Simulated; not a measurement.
Crystal: TaRu.

```
Ta Ru
1.0
     3.18700    0.00000    0.00000
     0.00000    3.18700    0.00000
     0.00000    0.00000    3.18700
Ta Ru
1 1
Direct
  0.50000 0.50000 0.50000
  0.00000 0.00000 0.00000
```

| Property | Result |
| --- | --- |
| Program | unnamed code |
| Task | relaxation of cell and atoms |
| Functional | HSE03 |
| Potentials or basis | built-in PAW |
| Cutoff | 420 eV (not typed: the program's choice for these potentials) |
| k mesh | 4 × 4 × 4 |
| Occupations | fermi-dirac, width 0.05 eV |
| Spin | no spin polarisation |

At the start: volume 16.19 Å³/atom.

**Question.** How do energy, volume and symmetry change on relaxing?

**Answer.** It ends after 5 steps and the volume is 15.57 Å³/atom (-3.8 %); space group Pm-3m (No. 221, to 0.05 Å).

The path:
| step | energy change (eV) | largest force (eV/Å) | volume (Å³) |
| --- | --- | --- | --- |
| 1 | 0.0000 | 0.0000 | 32.37 |
| 2 | -0.0382 | 0.0000 | 31.33 |
| 3 | -0.0393 | 0.0000 | 31.12 |
| 4 | -0.0393 | 0.0000 | 31.13 |
| 5 | -0.0388 | 0.0000 | 31.13 |

Final structure:
```cif
data_structure
_symmetry_space_group_name_H-M 'P 1'
_symmetry_Int_Tables_number 1
_cell_length_a 3.1458
_cell_length_b 3.1458
_cell_length_c 3.1458
_cell_angle_alpha 90.000
_cell_angle_beta 90.000
_cell_angle_gamma 90.000
_cell_volume 31.13
loop_
_atom_site_label
_atom_site_type_symbol
_atom_site_fract_x
_atom_site_fract_y
_atom_site_fract_z
_atom_site_occupancy
Ta1 Ta 0.50000 0.50000 0.50000 1
Ru1 Ru 0.00000 0.00000 0.00000 1
```

Caveat: the k mesh is coarse (spacing up to 0.49 Å⁻¹), so the values aren't converged, least of all with exact exchange; the plane-wave basis is chosen anew once the cell has moved, so the energies of steps on either side of that aren't comparable; the PAW data sets come from PBE, with cores solved anew for the run's functional, which leaves a small shift of forces and pressure.

Time and hardware: the HSE03 cell relaxation behind this (2 atoms in its input) took 37 s of wall time on one NVIDIA H100 GPU, with 2 threads of AMD EPYC 7R13 (Zen 3). The host was shared, and the program was a development build.
